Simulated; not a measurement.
**GdIn: computed DOS**

Space group P4/mmm (No. 123). a = 3.838 Å, b = 3.838 Å, c = 3.712 Å, α = 90.00°, β = 90.00°, γ = 90.00°
| atom | site | symmetry | x | y | z |
| --- | --- | --- | --- | --- | --- |
| Gd | 1a | 4/mmm | 0.0000 | 0.0000 | 0.0000 |
| In | 1d | 4/mmm | 0.5000 | 0.5000 | 0.5000 |

The runs use the primitive cell with vectors (3.838, 0.000, 0.000), (0.000, 3.838, 0.000), (0.000, 0.000, 3.712) Å, to which the k mesh refers.

Structure from Materials Project entry mp-19819 (possibly hypothetical), not relaxed further.

Where the f shell is localised, expect the real compound to differ from this run without U.

The magnetic state is the one reached from the start moments; no search over orders was made, so it needn't be the ground state.

Spin–orbit coupling is left out, though it moves levels of the heavy atoms by tenths of an eV or more.

Theory: DFT, PBEsol, all-electron LAPW, scalar-relativistic.

Settings: a Γ-centred 9×9×9 k mesh, Fermi–Dirac smearing of 0.05 eV, basis error target 0.25 meV/atom, spin-polarised from start moments Gd1 7 μB, ending with a cell moment of 7.20 μB.

States per eV and cell, averaged over 0.4 eV, from -5.8 to 3.2 eV, with energies (bin centres) from the Fermi level; empty bins are left out. The partial columns, the largest 3 alone, are projections on Löwdin-orthogonalised atomic shells (those that the program's projection atoms carry: the occupied ones and, for some elements, an empty d or f shell; other empty shells have no column), summed over atoms of an element and both spins. Weights on diffuse s and p shells depend on that basis and aren't pure angular character.

```csv
E (eV),spin-up,spin-down,Gd 4f,Gd 5d,In 5p
-5.7,0.63,0.47,0.03,0.19,0.13
-5.3,0.69,0.76,0.07,0.41,0.13
-4.9,0.30,0.35,0.16,0.17,0.04
-4.5,17.36,0.13,17.15,0.11,0.07
-4.1,0.10,0.06,0.04,0.04,0.02
-3.7,0.11,0.03,0.01,0.04,0.05
-3.3,0.17,0.09,0.00,0.06,0.12
-2.9,0.25,0.17,0.00,0.10,0.21
-2.5,0.52,0.27,0.01,0.24,0.39
-2.1,1.01,0.77,0.02,0.65,0.88
-1.7,0.59,0.93,0.03,0.58,0.75
-1.3,0.65,0.57,0.03,0.48,0.60
-0.9,0.85,0.71,0.06,0.67,0.74
-0.5,0.79,0.70,0.11,0.84,0.48
-0.1,0.32,0.93,0.34,0.53,0.28
0.3,1.32,11.35,10.54,1.39,0.44
0.7,1.13,6.08,5.55,1.18,0.35
1.1,1.08,1.15,0.28,1.33,0.46
1.5,0.84,1.65,0.24,1.44,0.57
1.9,0.85,1.08,0.09,1.32,0.37
2.3,1.05,0.70,0.05,1.29,0.26
2.7,0.74,0.51,0.02,0.90,0.15
3.1,0.71,1.18,0.02,1.43,0.16
```

(1) Where is the centre of the filled Gd 4f states between -14 eV and the top of the filled states?

## Answers

(1) -4.47 eV from the Fermi level.

Time and hardware: the run behind this (2 atoms in its input) needed 1.9 min of wall time on one thread (processor not recorded). Launch command: `dft run input.yaml --threads 1 --pin off --max-ram 3072MiB --backend cpu --events-out ev --progress --plain --runs-dir out`. The program was a development build.
